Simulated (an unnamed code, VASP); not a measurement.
# One calculation of VO2, two programs

```
V O
1.0
     2.47812   -1.51287    0.00000
     2.47812    1.51287    0.00000
    -1.53192    0.00000    4.73831
V O
1 2
Direct
  0.00000 0.00000 0.00000
  0.26167 0.26167 0.79892
  0.73833 0.73833 0.20108
```

Change from the starting cell: volume scaled by 0.96.

Alike in both runs: task single point; functional PBE; k mesh 10 × 10 × 6; occupations fermi-dirac, width 0.05 eV; collinear spin, ferromagnetic start.

|  | VASP | unnamed code |
| --- | --- | --- |
| version | VASP 6.6.1 | unnamed code |
| potentials or method | VASP PAW PBE potentials, release 64 (V_sv, O) | unnamed-code PAW |
| plane-wave cutoff (eV) | 520 | 420 |
| valence electrons in the cell | 25 | 25 |

The unnamed code gave:

```
gap on the k mesh at the Fermi level (eV)                     : none
pressure (GPa)                                                : -0.3
largest component of the traceless stress (GPa)               : 4.28
rms of the force components (eV/Å)                            : 0.181
net moment per atom (μB)                                      : 0.33
size of the moment on the site where the two differ most (μB) : 0.80
```

Problem. What did VASP give for the same quantities?

Solution. gap on the k mesh at the Fermi level (eV): none; pressure (GPa): 0.6; largest component of the traceless stress (GPa): 4.17; rms of the force components (eV/Å): 0.203; net moment per atom (μB): 0.33; size of the moment on the site where the two differ most (μB): 1.02.

Site moments also hang on the region over which each program counts them. Atom by atom the forces differ by 0.035 eV/Å (rms over components). A gap of «none» marks a metal or a gap that the smearing closes.

Caveats: semilocal functionals often make such compounds metallic where correlation or magnetic order opens a gap, which also shifts bond lengths; the pressure holds a Pulay correction of +0.7 GPa for the finite cutoff (unnamed code).

Time and hardware:

|  | VASP | unnamed code |
| --- | --- | --- |
| wall time | not given | 27 s |
| run on | 1 core | 1 thread |
| processor | Intel Xeon Platinum 8488C (Sapphire Rapids) | Intel Xeon at 2.3 GHz |
| launch command | `mpirun -np 1 vasp_std > vasp.out` | `dft run input.yaml --threads 1 --pin off --max-ram 3584MiB --backend cpu --events-out ev --progress --plain --runs-dir out` |

Each time is that of a single run on a host shared with other jobs, which can slow it. A run may also have computed things that aren't shown. The unnamed code was a development build. These times show the scale of the cost.
